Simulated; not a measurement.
# Sensitivity of the gradients in KV₃Se₂O₁₂ to the input

This input was run with an electronic-structure code:

```yaml
crystal:
  lattice:
    - [4.9847, 0.0, 0.0]
    - [-2.49235, 4.31687683, 0.0]
    - [0.0, 0.0, 7.98]
  atoms:
    - { symbol: K, position: [0.3333333333, 0.6666666667, 0.9655] }
    - { symbol: K, position: [0.6666666667, 0.3333333333, 0.4655] }
    - { symbol: V, position: [0.7863, 0.12, 0.78346] }
    - { symbol: V, position: [0.6663, 0.7863, 0.28346] }
    - { symbol: V, position: [0.88, 0.6663, 0.78346] }
    - { symbol: V, position: [0.2137, 0.88, 0.28346] }
    - { symbol: V, position: [0.3337, 0.2137, 0.78346] }
    - { symbol: V, position: [0.12, 0.3337, 0.28346] }
    - { symbol: Se, position: [0.3333333333, 0.6666666667, 0.51033] }
    - { symbol: Se, position: [0.6666666667, 0.3333333333, 0.01033] }
    - { symbol: Se, position: [0.0, 0.0, 0.06094] }
    - { symbol: Se, position: [0.0, 0.0, 0.56094] }
    - { symbol: O, position: [0.801, 0.2193, 0.9465] }
    - { symbol: O, position: [0.5817, 0.801, 0.4465] }
    - { symbol: O, position: [0.7807, 0.5817, 0.9465] }
    - { symbol: O, position: [0.199, 0.7807, 0.4465] }
    - { symbol: O, position: [0.4183, 0.199, 0.9465] }
    - { symbol: O, position: [0.2193, 0.4183, 0.4465] }
    - { symbol: O, position: [0.8835, 0.1344, 0.6255] }
    - { symbol: O, position: [0.7491, 0.8835, 0.1255] }
    - { symbol: O, position: [0.8656, 0.7491, 0.6255] }
    - { symbol: O, position: [0.1165, 0.8656, 0.1255] }
    - { symbol: O, position: [0.2509, 0.1165, 0.6255] }
    - { symbol: O, position: [0.1344, 0.2509, 0.1255] }
    - { symbol: O, position: [0.7441, 0.8767, 0.8171] }
    - { symbol: O, position: [0.8674, 0.7441, 0.3171] }
    - { symbol: O, position: [0.1233, 0.8674, 0.8171] }
    - { symbol: O, position: [0.2559, 0.1233, 0.3171] }
    - { symbol: O, position: [0.1326, 0.2559, 0.8171] }
    - { symbol: O, position: [0.8767, 0.1326, 0.3171] }
    - { symbol: O, position: [0.5401, 0.0743, 0.7542] }
    - { symbol: O, position: [0.4658, 0.5401, 0.2542] }
    - { symbol: O, position: [0.9257, 0.4658, 0.7542] }
    - { symbol: O, position: [0.4599, 0.9257, 0.2542] }
    - { symbol: O, position: [0.5342, 0.4599, 0.7542] }
    - { symbol: O, position: [0.0743, 0.5342, 0.2542] }
kpoints:
  mp_grid: { grid: [4, 4, 2] }
scf:
  occupations: { method: fermi_dirac, width: 0.02 }
  max_iter: 50
hamiltonian:
  xc: pbe
  pseudopotentials: { kind: paw }
output:
  forces: true
  stress: true
  populations: true
  efg:
    quadrupole_moments_barn: { K: 0.0603, V: -0.052, O: -0.02558 }
    contact_densities: true
```

```sh
dft run input.yaml --threads 1 --pin off --max-ram 3072MiB --backend cpu --events-out ev --progress --plain --runs-dir out
```

It converged. Of its output the block on the nuclei alone is shown, without the SCF iterations, energies, forces and stress (one atom of each set):

```
--- PAW observables at the nuclei: V_zz in 10²¹ V/m², potentials from the cell's mean, atoms counted from 1 ---
  atom   1  K  V_zz =    -2.364554   η = 0.0000   by run symmetry: allowed   C_q = -3.4476 MHz
            electrostatic potential = -2088.063608 V   contact ρ = 34769.818202 e/Å³
  atom   3  V  V_zz =   -14.863501   η = 0.3064   by run symmetry: allowed   C_q = +18.6887 MHz
            electrostatic potential = -2718.410575 V   contact ρ = 66058.092562 e/Å³
  atom   9  Se V_zz =   -23.309830   η = 0.0000   by run symmetry: allowed
            electrostatic potential = -4729.559780 V   contact ρ = 262850.826776 e/Å³
  atom  11  Se V_zz =   -45.121825   η = 0.0000   by run symmetry: allowed
            electrostatic potential = -4730.349697 V   contact ρ = 262871.931664 e/Å³
  atom  13  O  V_zz =    +5.816769   η = 0.1247   by run symmetry: allowed   C_q = -3.5978 MHz
            electrostatic potential = -643.274510 V   contact ρ = 2159.590907 e/Å³
  atom  19  O  V_zz =    +6.786316   η = 0.4305   by run symmetry: allowed   C_q = -4.1975 MHz
            electrostatic potential = -643.508470 V   contact ρ = 2159.010201 e/Å³
  atom  25  O  V_zz =    -6.382030   η = 0.6773   by run symmetry: allowed   C_q = +3.9474 MHz
            electrostatic potential = -643.925077 V   contact ρ = 2163.292042 e/Å³
  atom  31  O  V_zz =    -5.290131   η = 0.8132   by run symmetry: allowed   C_q = +3.2721 MHz
            electrostatic potential = -643.817175 V   contact ρ = 2162.788959 e/Å³
```

**Question.** Can these gradients be trusted, and how do they compare with a run on standard settings?

**Answer.** No. Against the standard input the change is `crystal.lattice`: [[7.121, 0.0, 0.0], [-3.5605, 6.1669669003, 0.0], [0.0, 0.0, 11.4]] → [[4.9847, 0.0, 0.0], [-2.49235, 4.31687683, 0.0], [0.0, 0.0, 7.98]]; `scf.max_iter`: not typed → 50. A site carries the number of its first atom; V_zz in 10²¹ V/m².

| site | V_zz standard | η standard | V_zz here | η here |
| --- | --- | --- | --- | --- |
| K | -0.008 | 0.00 | -2.36 | 0.00 |
| V | -5.55 | 0.59 | -14.86 | 0.31 |
| Se9 | -36.3 | 0.00 | -23.3 | 0.00 |
| Se11 | -36.2 | 0.00 | -45.1 | 0.00 |
| O13 | 13.03 | 0.22 | 5.82 | 0.12 |
| O19 | 13.12 | 0.30 | 6.79 | 0.43 |
| O25 | -4.16 | 0.87 | -6.38 | 0.68 |
| O31 | -4.06 | 0.80 | -5.29 | 0.81 |

The largest change of V_zz along a kept axis is on Se9, from -36.3 to -23.3. Small gradients that grow severalfold: K (-0.008 to -2.36). In per cent, |V_zz| changes by -36 to +25 on Se, -55 to +54 on O (all sites that start above 0.5, bar those whose gradient vanishes or changes sign or whose main axis turns by over 40°). Where |V_zz| stays above 0.1 and the axes keep their order, η moves most on O25, from 0.87 to 0.68. On V the largest principal value lies along another axis in the second run, so the two V_zz can't be compared directly. At these positions the changed run has forces up to 115.3 eV/Å, so its atoms aren't at their own equilibrium. Its pressure is 1365 GPa, against 4 GPa in the reference run. SCF iterations: 11 and 11. The changed input holds a lattice far too small, so its numbers aren't properties of the crystal.

On the reference run: At this cell the principal stresses reach 5 GPa in size with PBE, which can matter for small gradients. The largest force is 1.1 eV/Å, so the atoms aren't at the calculated equilibrium and relaxing them would move these values.

Run times: of two timed runs behind this (inputs of 36 atoms), the shorter needed 69 s of wall time and the longer 2.3 min, on one thread of Arm Neoverse V1. The hosts were shared with other jobs. The program was a development build.
